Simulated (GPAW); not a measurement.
CuCl, 4 atoms in the cell. The structure is hexagonal, space group P6_3mc (No. 186). Conventional cell: a = 3.910 Å, b = 3.910 Å, c = 6.420 Å, α = 90.00°, β = 90.00°, γ = 120.00°. Cu (site symmetry 3m) is surrounded by 4 Cl at 2.38 to 2.47 Å. Around Cl (site symmetry 3m) lie 4 Cu at 2.38 to 2.47 Å. 

- Program: GPAW 26.7.0
- Task: G0W0 quasiparticle levels
- Functional: LDA
- Potentials or basis: the program's PAW data sets (release 1.2.1) made for this functional
- Cutoff: 450 eV
- Basis: pw
- k mesh: 4 × 4 × 2
- Occupations: fermi-dirac, width 0.001 eV
- Spin: no spin polarisation
- Response ecut: 100 eV
- Frequency: ppa
- Extrapolate: yes
- Qp bands: 2
- Integrate gamma: WS
- Maxiter: 150
- Vertex: none
- All k: no
- Response bands: 193

Potentials or basis: the program's PAW data sets (release 1.2.1) made for this functional, pw.

Run with:

```bash
$ OMP_NUM_THREADS=1 python run.py
```

Hardware: 1 thread of Arm Neoverse V1 (shared host).

**Question.** Estimate the wall time of this run.

**Answer.** Wall time 3.7 min on 1 thread of Arm Neoverse V1 (shared host), peak memory 0.5 GiB. Counts: scf iterations 13, plane waves 1850, bands 34, k points 8.
